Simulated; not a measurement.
Debugging a convergence test of the plane-wave cutoff of Re, space group P6_3/mmc (Python API).

The cells in order, each with its output:

**Cell 1**
```python
import dft
```

**Cell 2**
```python
K_SPACING = 0.26
FILLING = "cold"
SMEARING_WIDTH = 0.15
TOLERANCE = 1e-07
```

**Cell 3**
```python
crystal = (
    dft.Lattice.from_parameters(2.7608, 2.7608, 4.4582, alpha=90, beta=90, gamma=120)
    .space_group(194)
    .atom("Re", [1 / 3, 2 / 3, 0.25])
)
```

**Cell 4**
```python
crystal.resolved().tree()["lattice"]
```
Output:
```text
((2.7608, 0.0, 0.0), (-1.3803999999999994, 2.3909229347680787, 0.0),
 (2.729860179979365e-16, 4.728256529283378e-16, 4.458200000000001))
```

**Cell 5**
```python
calculation = (
    crystal.calculation()
    .functional(dft.Functional.PBESOL)
    .kpoints(spacing=K_SPACING)
    .occupations(FILLING, width=SMEARING_WIDTH)
    .scf(tolerance=TOLERANCE)
    .stress()
)
```

**Cell 6**
```python
row = []
for value in [300, 350, 400, 450, 500]:
    rep = calculation.basis(value).run().report
    rows.append((value, rep["free_energy_ev"] / len(rep["lattice"]["sites"]), rep["n_iterations"], sum(rep["stress_gpa"][i][i] for i in range(3)) / 3, rep["n_pw"]))

print(" cutoff (eV)   F/atom (eV)    iterations       P (GPa)   plane waves")
for row in rows:
    print(f"{str(row[0]):>12s}  {row[1]:12.5f}  {row[2]:12d}  {row[3]:12.3f}  {row[4]:12d}")
```
Output:
```text
DeckWarning: basis.ecutwfc = 300 eV is below the records' recommended 420 eV, and the density's cutoff is lower with it unless basis.ecutrho_ratio is high enough to keep the records' density cutoff: compare with a run at a higher cutoff
DeckWarning: output.stress: scf.convergence.dr2_threshold = 1e-7 eV (the SCF's general default) is looser than the 2e-10 eV advised for a printed stress (1e-10 eV for each atom of the cell: 2). What an SCF threshold leaves in a stress goes as its square root, and in the free energy as the threshold itself, and one threshold admits the most on a small cell: of the crystals measured, under no hybrid functional and no lock of the moments, on runs that ended without the residual-converged pass, on stresses that held no estimate of that error, the worst erred by over 100 MPa in a component at 1e-7 eV an atom and by under 5 at 1e-10. Set scf.convergence.dr2_threshold to 2e-10 eV or tighter. The threshold is an SCF's pass mark: one that does not reach it within its budget of iterations ends unconverged, or closes short of it on a stop that the run arms, and scf.convergence.dr2_threshold's page says what that costs each kind of run
Traceback (most recent call last):
  File "<cell 6>", line 4, in <module>
    rows.append((value, rep["free_energy_ev"] / len(rep["lattice"]["sites"]), rep["n_iterations"], sum(rep["stress_gpa"][i][i] for i in range(3)) / 3, rep["n_pw"]))
    ^^^^
NameError: name 'rows' is not defined. Did you mean: 'row'?
```

Why does it end like this?

The fault: a variable's name is misspelt. The change:

```diff
--- before
+++ after
@@
 # %%
-row = []
+rows = []
 for value in [300, 350, 400, 450, 500]:
```

The cells in order, each with its output:

(earlier cells as before)

In [6]:
```python
rows = []
for value in [300, 350, 400, 450, 500]:
    rep = calculation.basis(value).run().report
    rows.append((value, rep["free_energy_ev"] / len(rep["lattice"]["sites"]), rep["n_iterations"], sum(rep["stress_gpa"][i][i] for i in range(3)) / 3, rep["n_pw"]))

print(" cutoff (eV)   F/atom (eV)    iterations       P (GPa)   plane waves")
for row in rows:
    print(f"{str(row[0]):>12s}  {row[1]:12.5f}  {row[2]:12d}  {row[3]:12.3f}  {row[4]:12d}")
```
```text
DeckWarning: basis.ecutwfc = 300 eV is below the records' recommended 420 eV, and the density's cutoff is lower with it unless basis.ecutrho_ratio is high enough to keep the records' density cutoff: compare with a run at a higher cutoff
DeckWarning: output.stress: scf.convergence.dr2_threshold = 1e-7 eV (the SCF's general default) is looser than the 2e-10 eV advised for a printed stress (1e-10 eV for each atom of the cell: 2). What an SCF threshold leaves in a stress goes as its square root, and in the free energy as the threshold itself, and one [...]
DeckWarning: basis.ecutwfc = 350 eV is below the records' recommended 420 eV, and the density's cutoff is lower with it unless basis.ecutrho_ratio is high enough to keep the records' density cutoff: compare with a run at a higher cutoff
DeckWarning: basis.ecutwfc = 400 eV is below the records' recommended 420 eV, and the density's cutoff is lower with it unless basis.ecutrho_ratio is high enough to keep the records' density cutoff: compare with a run at a higher cutoff
 cutoff (eV)   F/atom (eV)    iterations       P (GPa)   plane waves
         300  -10737.12668             5        -4.499           337
         350  -10737.23250             5        -4.295           439
         400  -10737.24242             5        -4.262           549
         450  -10737.24482             5        -4.280           627
         500  -10737.24591             5        -4.283           725
```

In [7]:
```python
# differences from the last row
for row in rows[:-1]:
    shift = 1000 * (row[1] - rows[-1][1])
    print(f"{row[0]}: {shift:+.2f} meV/atom" + ("  (within 2 meV)" if abs(shift) < 2 else ""))
```
```text
300: +119.23 meV/atom
350: +13.40 meV/atom
400: +3.49 meV/atom
450: +1.09 meV/atom  (within 2 meV)
```

The mesh is modest for a metal, so energies can be off by several to tens of meV an atom and pressures by half a GPa or more; differences at equal mesh fare better. Pressure is positive in compression. Spin-orbit coupling, which matters for elements this heavy, is left out. Warnings are shown shortened and without file and line. Shifts are counted from the last row, which is itself no proven limit. Run time: 6.3 s on 1 thread of Arm Neoverse V2, on a shared host, peak memory 0.38 GiB.

(Lines on the test bed's own set-up are left out of the output.)
